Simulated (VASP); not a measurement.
Write the native input for VASP 6.6.1 that does the following.

- Task: relaxation of cell and atoms
- Functional: BLYP
- Dispersion: D3
- Potentials or basis: VASP PAW PBE potentials, release 64 (Ta_pv, Se)
- Cutoff: 600 eV
- k mesh: 7 × 7 × 2
- Occupations: fermi-dirac, width 0.05 eV
- Spin: no spin polarisation
- Further INCAR settings: ALGO = Normal; EDIFF = 1e-07; IBRION = 2; EDIFFG = -0.01; NSW = 40; ISIF = 3

The structure of TaSe2 lies in POSCAR:

```
TaSe2
1.0
    3.4300000000      0.0000000000      0.0000000000
   -1.7150000000      2.9704671350      0.0000000000
    0.0000000000      0.0000000000     12.7100000000
Ta Se
2 4
Direct
    0.0000000000      0.0000000000      0.7500000000
    0.0000000000      0.0000000000      0.2500000000
    0.6666666667      0.3333333333      0.8820000000
    0.3333333333      0.6666666667      0.3820000000
    0.6666666667      0.3333333333      0.6180000000
    0.3333333333      0.6666666667      0.1180000000
```

These files were run (other wordings do the same):

INCAR

```
  AGGAC = 1.0
  AGGAX = 1.0
  ALDAC = 0.0
  ALDAX = 1.0
  ALGO = Normal
  EDIFF = 1E-7
  EDIFFG = -0.01
  ENCUT = 600
  GGA = B5
  IBRION = 2
  ISIF = 3
  ISMEAR = -1
  IVDW = 11
  LASPH = T
  LCHARG = F
  LREAL = F
  LWAVE = F
  NELM = 60
  NSW = 40
  PREC = Accurate
  SIGMA = 0.05
  VDW_S6 = 1.0
  VDW_S8 = 1.682
  VDW_SR = 1.094
  VDW_SR8 = 1.0
```

KPOINTS

```
k-points
0
Gamma
  7 7 2
```

Potentials or basis: VASP PAW PBE potentials, release 64 (Ta_pv, Se).

The run is started by

```console
$ cat potpaw_PBE.64/Ta_pv/POTCAR potpaw_PBE.64/Se/POTCAR > POTCAR
$ mpirun -np 1 vasp_std > vasp.out
```

Results of the run:

```json
{
  "Relaxed volume": "23.04 Å³/atom",
  "Relaxed cell": "a = 3.527 Å, b = 3.527 Å, c = 12.834 Å, α = 90.00°, β = 90.00°, γ = 120.00°",
  "Space group after relaxing (to 0.05 Å)": "P6_3/mmc (No. 194)",
  "Energy gained by relaxing": "24.2 meV/atom",
  "Ionic steps": "16",
  "Pressure after relaxing": "0.0 GPa",
  "Largest force after relaxing": "0.004 eV/Å",
  "Band gap on the k mesh": "none (metal or under the smearing width)",
  "Dispersion energy per atom": "-0.518 eV"
}
```

Caveat: the PAW data sets were made with another functional, which shifts forces and pressure a little.

It took 16 min on 1 thread of Intel(R) Xeon(R) Platinum 8488C (Sapphire Rapids) (shared host), peak memory 0.33 GiB.
